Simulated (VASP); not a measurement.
Write the native input for VASP 6.6.1 that does the following.

```yaml
Task: relaxation of cell and atoms
Functional: PBEsol
Potentials_or_basis: VASP PAW PBE potentials, release 64 (Ba_sv, Sc_sv, Nb_sv, O)
Cutoff: 600 eV
k_mesh: 6 × 6 × 6
Occupations: gaussian, width 0.03 eV
Spin: no spin polarisation
Further_INCAR_settings: ALGO = Normal; EDIFF = 1e-07; IBRION = 2; EDIFFG = -0.005; NSW = 90; ISIF = 3
```

The structure of Ba2ScNbO6 lies in POSCAR:

```
Ba2ScNbO6                               
1.0
   -0.0000000000      4.1039743242      4.1039743242
    4.1039743242      0.0000000000      4.1039743242
    4.1039743242      4.1039743242     -0.0000000000
  Ba              Sc              Nb              O             
     2     1     1     6
Direct
     0.2500000000000000    0.2500000000000000    0.2500000000000000
     0.7500000000000000    0.7500000000000000    0.7500000000000000
     0.5000000000000000    0.5000000000000000    0.5000000000000000
     0.0000000000000000    1.0000000000000000    0.0000000000000000
     0.7570051275708805    0.2429948724291196    0.2429948724291196
     0.2429948724291196    0.7570051275708805    0.7570051275708805
     0.2429948724291196    0.7570051275708805    0.2429948724291196
     0.7570051275708805    0.2429948724291196    0.7570051275708805
     0.2429948724291196    0.2429948724291196    0.7570051275708805
     0.7570051275708805    0.7570051275708805    0.2429948724291196
```

The cell comes from a database or a generator and needn't be the stable form of this composition.

The input as run:

INCAR

```
SYSTEM = Ba2ScNbO6
ALGO = Normal
EDIFF = 1E-7
EDIFFG = -0.005
ENCUT = 600
GGA = PS
IBRION = 2
ISIF = 3
ISMEAR = 0
KPAR = 2
LASPH = .True.
LCHARG = .False.
LREAL = .False.
LWAVE = .False.
NELM = 80
NSW = 90
PREC = Accurate
SIGMA = 0.03
```

KPOINTS

```
k-points
0
Gamma
  6 6 6
  0 0 0
```

Potentials or basis: VASP PAW PBE potentials, release 64 (Ba_sv, Sc_sv, Nb_sv, O).

Launch:

```bash
$ cat potpaw_PBE.64/Ba_sv/POTCAR potpaw_PBE.64/Sc_sv/POTCAR potpaw_PBE.64/Nb_sv/POTCAR potpaw_PBE.64/O/POTCAR > POTCAR
$ mpirun -np 2 vasp_std > vasp.out
```

Results of the run:

```json
{
  "Relaxed volume": "13.83 Å³/atom",
  "Relaxed cell": "a = 5.805 Å, b = 5.805 Å, c = 5.805 Å, α = 60.00°, β = 60.00°, γ = 60.00°",
  "Space group after relaxing (to 0.05 Å)": "Fm-3m (No. 225)",
  "Energy gained by relaxing": "0.0 meV/atom",
  "Ionic steps": "3",
  "Pressure after relaxing": "0.0 GPa",
  "Band gap on the k mesh": "2.69 eV, direct"
}
```

Caveat: the PAW data sets were made with another functional, which shifts forces and pressure a little; spin-orbit coupling is left out, which moves the levels of the heavy elements.

Run time: 3.9 min on 2 MPI ranks on Intel(R) Xeon(R) Platinum 8559C (Emerald Rapids), with other jobs on the host, peak memory 0.42 GiB a rank.
